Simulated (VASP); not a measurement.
# Excitations by TDDFT: compounds in the rock-salt structure

PBE, TDDFT by the Casida equation, VASP 6.6.1. Kernel: local xc kernel. Cutoff, mesh and other numerical settings are chosen for each system.

| System | k mesh | First bright excitation (eV) | First excitation (eV) |
|---|---|---|---|
| MgO | 8 × 8 × 8 | 4.85 | 4.85 |
| NaF | 8 × 8 × 8 | 6.31 | 6.31 |
| BaS | 6 × 6 × 6 | 2.32 | 2.31 |
| KCl | 6 × 6 × 6 | 5.19 | 5.19 |
| PbTe | 6 × 6 × 6 | 0.74 | 0.73 |

Limits: A local kernel gives no bound excitons in a crystal; noted for NaF, BaS, KCl, PbTe: the pairs hold 6 valence and 8 conduction bands, and what lies beyond is missing from ε; the meshes are coarse for spectra: peaks stand apart that denser ones merge, and ε at zero frequency can come out too high, most of all with small gaps; spin-orbit coupling is left out, which matters most with heavy elements; noted for MgO: the pairs hold 4 valence and 8 conduction bands, and what lies beyond is missing from ε.

## Input for NaF

INCAR.step1:
```
PREC = Accurate
ENCUT = 490
ISMEAR = 0
SIGMA = 0.02
EDIFF = 1E-7
LASPH = T
KPAR = 4
LWAVE = T
LCHARG = F
LOPTICS = T
ALGO = Normal
NBANDS = 20
NEDOS = 2000
CSHIFT = 0.1
GGA = PE
```

INCAR.step2:
```
PREC = Accurate
ENCUT = 490
ISMEAR = 0
SIGMA = 0.02
EDIFF = 1E-7
LASPH = T
KPAR = 4
LWAVE = F
LCHARG = F
ALGO = TDHF
NBANDS = 20
NBANDSO = 6
NBANDSV = 8
IBSE = 2
NBSEEIG = 4
LHARTREE = T
LADDER = F
LFXC = T
ENCUTGW = 200
GGA = PE
PRECFOCK = Normal
ANTIRES = 0
OMEGAMAX = 25
CSHIFT = 0.15
NOMEGA = 1000
ISTART = 1
```

KPOINTS:
```
Automatic mesh
0
Gamma
  8 8 8
  0 0 0
```

POSCAR:
```
NaF
1.0
    0.0000000000      2.3200000000      2.3200000000
    2.3200000000      0.0000000000      2.3200000000
    2.3200000000      2.3200000000      0.0000000000
Na F
1 1
Direct
    0.0000000000      0.0000000000      0.0000000000
    0.5000000000      0.5000000000      0.5000000000
```

Commands (each step's output is kept before the next begins):
```
cat potpaw_PBE.64/Na_sv_GW/POTCAR potpaw_PBE.64/F_GW/POTCAR > POTCAR
cp INCAR.step1 INCAR
mpirun -np 4 vasp_std > vasp.out
cp INCAR.step2 INCAR
mpirun -np 4 vasp_std > vasp.out
```

Cost: 5 timed runs behind this (inputs of 2 atoms) needed 4.1 to 10 min of wall time each (median 5.8 min), on 4 MPI ranks of various Intel Xeon processors. The hosts were shared, so the times are rough.
